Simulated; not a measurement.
How much do the gradients of KAsO₃ depend on the method?

Cell: a refined structure from the COD (listed for 573 K), ions relaxed with PBE at fixed cell.

```cif
data_KAsO3
_symmetry_space_group_name_H-M 'P-1'
_symmetry_Int_Tables_number 2
_cell_length_a 7.5548
_cell_length_b 7.5548
_cell_length_c 10.2850
_cell_angle_alpha 85.910
_cell_angle_beta 68.944
_cell_angle_gamma 74.941
loop_
_atom_site_label
_atom_site_type_symbol
_atom_site_symmetry_multiplicity
_atom_site_Wyckoff_symbol
_atom_site_fract_x
_atom_site_fract_y
_atom_site_fract_z
K1 K 2 i 0.9132 0.1041 0.8365
K3 K 2 i 0.7571 0.2358 0.5014
K5 K 2 i 0.2920 0.4721 0.8299
As7 As 2 i 0.4711 0.9768 0.8022
As9 As 2 i 0.7264 0.7333 0.5252
As11 As 2 i 0.8266 0.6384 0.7992
O13 O 2 i 0.5933 0.1382 0.7646
O15 O 2 i 0.2364 0.0281 0.8987
O17 O 2 i 0.4949 0.8662 0.6438
O19 O 2 i 0.5860 0.7848 0.8841
O21 O 2 i 0.8851 0.8599 0.4585
O23 O 2 i 0.6636 0.6146 0.4276
O25 O 2 i 0.7995 0.5672 0.6449
O27 O 2 i 0.0001 0.7504 0.7591
O29 O 2 i 0.8443 0.4570 0.8981
```

One atom of each set is listed.

First run. Method: Kohn–Sham DFT, PBE, plane waves and PAW, scalar-relativistic, 420 eV cutoff, Γ-centred 3×3×2 k-points, Fermi–Dirac smearing 0.02 eV.

```tsv
site	V_zz (10²¹ V/m²)	η
K1	1.42	0.32
K5	3.21	0.76
As7	-17.23	0.66
As9	-17.66	0.62
As11	-16.01	0.73
O13	14.69	0.05
O15	14.68	0.12
O17	13.19	0.83
O19	13.45	0.81
O21	14.89	0.05
O23	14.61	0.15
O25	13.00	0.88
O27	14.61	0.04
O29	14.44	0.13
```

Second run. The same atoms and settings, except that the functional is r2SCAN and the cutoff is 500 eV.

(1) What does the second run give?

Results:

(1) 

| site | V_zz | η | change of V_zz |
| --- | --- | --- | --- |
| K1 | 1.53 | 0.30 | +0.11 |
| K5 | 3.40 | 0.78 | +0.19 |
| As7 | -18.48 | 0.66 | -1.25 |
| As9 | -18.94 | 0.62 | -1.28 |
| As11 | -17.19 | 0.73 | -1.18 |
| O13 | 15.05 | 0.05 | +0.36 |
| O15 | 14.94 | 0.11 | +0.26 |
| O17 | 13.41 | 0.84 | +0.22 |
| O19 | 13.68 | 0.82 | +0.23 |
| O21 | 15.23 | 0.05 | +0.34 |
| O23 | 14.89 | 0.14 | +0.28 |
| O25 | 13.22 | 0.89 | +0.22 |
| O27 | 14.98 | 0.04 | +0.37 |
| O29 | 14.75 | 0.12 | +0.31 |

The largest change of V_zz is on As9, from -17.66 to -18.94. In per cent, |V_zz| changes by +6 to +8 on K, +7 on As, +2 to +3 on O (all sites that start above 0.5). The table leaves out 1 of the 15 sites, with |V_zz| up to 2.20; their tensors move by 0.18 at most along any direction. The statements above cover all sites.

For the second run: The largest force is 0.8 eV/Å, so the atoms aren't at the calculated equilibrium and relaxing them would move these values.

Time and hardware: of two timed runs behind this (inputs of 30 atoms), the shorter needed 2 min of wall time and the longer 6.2 min, on one thread of Intel Xeon Platinum 8375C (Ice Lake). Launch command: `dft run input.yaml --threads 1 --pin off --max-ram 3072MiB --backend cpu --events-out ev --progress --plain --runs-dir out`. The hosts were shared, and the program was a development build.
